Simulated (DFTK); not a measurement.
Here is a DFTK 0.8.2 calculation.

The input run.jl:

```julia
using DFTK
using PseudoPotentialData
using Unitful, UnitfulAtomic
using LinearAlgebra, Printf
include("save.jl")
disable_threading()

# lattice vectors are the columns
lattice = austrip(1u"Å") * [      1.593572       1.593572            0.0;
            -2.3604228448   2.3604228448            0.0;
                      0.0            0.0   4.2507215034]
symbols   = [:Mo, :Ti]
positions = [[0.0, 0.0, 0.0],
             [0.5, 0.5, 0.5]]
pseudopotentials = PseudoFamily("dojo.nc.sr.pbe.v0_4_1.standard.upf")
elements = Dict(s => ElementPsp(s, pseudopotentials) for s in unique(symbols))
atoms    = [elements[s] for s in symbols]

build_model(lattice, positions; symmetries=true) =
    model_DFT(lattice, atoms, positions;
              functionals=PBE(),
              temperature=austrip(0.1u"eV"),
              smearing=Smearing.MethfesselPaxton(2),
              symmetries)
Ecut  = 42.0  # hartree
kgrid = [10, 10, 6]
tol   = 1e-6
to_GPa = ustrip(uconvert(u"GPa", 1u"hartree/bohr^3"))

model = build_model(lattice, positions)
basis = PlaneWaveBasis(model; Ecut, kgrid)
display(basis)
scfres = self_consistent_field(basis;
                               tol,
                               nbandsalg=AdaptiveBands(model; n_bands_converge=18))
display(scfres.energies)
@printf "Fermi level: %.6f eV\n" ustrip(auconvert(u"eV", something(scfres.εF, NaN)))
forces = compute_forces_cart(scfres)
println("Forces (eV/Å)")
for (s, f) in zip(symbols, forces)
    @printf "%-3s %12.6f %12.6f %12.6f\n" s ustrip.(auconvert.(u"eV/Å", f))...
end
stress = compute_stresses_cart(scfres)
println("Stress (GPa)")
display(round.(stress * to_GPa; digits=4))
println("Levels at the first k-point (eV): ", round.(ustrip.(auconvert.(u"eV", scfres.eigenvalues[1][1:scfres.n_bands_converge])); digits=4))
save_scf!(scfres; forces, stress)
```

Potentials or basis: dojo.nc.sr.pbe.v0_4_1.standard.upf (PBE).

Run with:

```console
$ julia --threads=1 run.jl  # save.jl only writes the numbers to a file and isn't shown; printed stress counts tension as positive; times include loading and compiling
```

Q: Estimate the band gap on the k mesh.

A: None (metal or under the smearing width).

Q: What does it give for the pressure?

A: -0.2 GPa.

Stress tensor (GPa, compression positive):
```
 0.04  0.00  0.00
 0.00 -1.53  0.00
 0.00  0.00  0.83
```

Timing: a run of the PBE single point behind this (2 atoms in its input) took 3.2 min on one thread of AMD EPYC 9B45 (Zen 5). The host was shared with other jobs, which can slow a run.
